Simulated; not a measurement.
Here is a calculation.

input.yaml

```yaml
crystal:
  lattice:
    - [-2.13272866, 2.13272866, 4.98223261]
    - [2.13272866, -2.13272866, 4.98223261]
    - [2.13272866, 2.13272866, -4.98223261]
  atoms:
    - { symbol: La, position: [1.008012, 0.998942, 0.004809] }
    - { symbol: Ru, position: [0.660749, 0.652956, 0.011309] }
    - { symbol: Si, position: [0.755223, 0.262376, 0.495445] }
    - { symbol: Si, position: [0.271296, 0.761714, 0.508448] }
    - { symbol: Si, position: [0.416943, 0.431592, 0.003214] }
hamiltonian:
  xc: pbesol
  pseudopotentials: { kind: paw }
kpoints:
  mp_grid: { grid: [9, 9, 9] }
scf:
  occupations: { method: fermi_dirac, width: 0.05 }
output:
  forces: true
  stress: true
  eigenvalues: true
  write_density: true
  write_potential: true
  elf: true
  volumetric_format: npy
```

Potentials or basis: built-in PAW.

Run with:

```bash
$ dft run input.yaml --threads 2 --pin off --max-ram 5632MiB --backend cpu --events-out ev --progress --plain --runs-dir out
```

Q: Estimate the pressure.

A: -2.8 GPa.

Q: Predict the largest force.

A: 1.324 eV/Å.

Q: Predict the band gap on the k mesh.

A: None (metal or under the smearing width).

Forces in eV/Å, atoms in the order of the input:
```
La   0.222 -0.182 -0.139
Ru  -0.028 -0.130  1.317
Si  -0.008  0.121 -0.151
Si   0.042 -0.060 -0.248
Si  -0.229  0.251 -0.777
```

Caveat: the PAW data sets come from PBE, with cores solved anew for the run's functional, which leaves a small shift of forces and pressure. The run has no spin-orbit coupling, so splittings on La are missing.
